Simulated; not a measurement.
YN: the effect of functional

The system is YN.

```
CELL_PARAMETERS angstrom
0.00000 2.66553 2.66553
2.66553 0.00000 2.66553
2.66553 2.66553 0.00000
ATOMIC_POSITIONS crystal
Y 0.00000 0.00000 0.00000
N 0.25000 0.25000 0.25000
```

The cell comes from a database or a generator and needn't be the stable form of this composition.

The cell isn't the ideal one: volume scaled by 1.02.

Alike in all runs:

```yaml
Program: an electronic-structure code
Task: single point
Potentials_or_basis: all-electron LAPW, scalar-relativistic
Cutoff: 270 eV (chosen from the basis error)
Basis_error_allowed: 0.001 eV/atom
k_mesh: 9 × 9 × 9
Occupations: fermi-dirac, width 0.05 eV
Spin: no spin polarisation
```

```csv
functional,gap on the mesh (eV),pressure (GPa)
LDA,1.97,-8.9
PBEsol,?,?
r2SCAN,2.48,-4.0
```

What does the run with functional PBEsol give?

gap on the mesh 1.95 eV; pressure -6.3 GPa.

Caveats: an odd mesh through Γ misses points on the zone boundary, where band edges often lie.

Runs at the PBE level aren't shown here.

Wall time of the runs with 2 atoms in the input: PBEsol single point, 15 s; LDA single point, 16 s; r2SCAN single point, 17 s. They ran on one thread of Arm Neoverse V1. Each time covers all that its run computed. The hosts were shared with other jobs. The program was a development build.
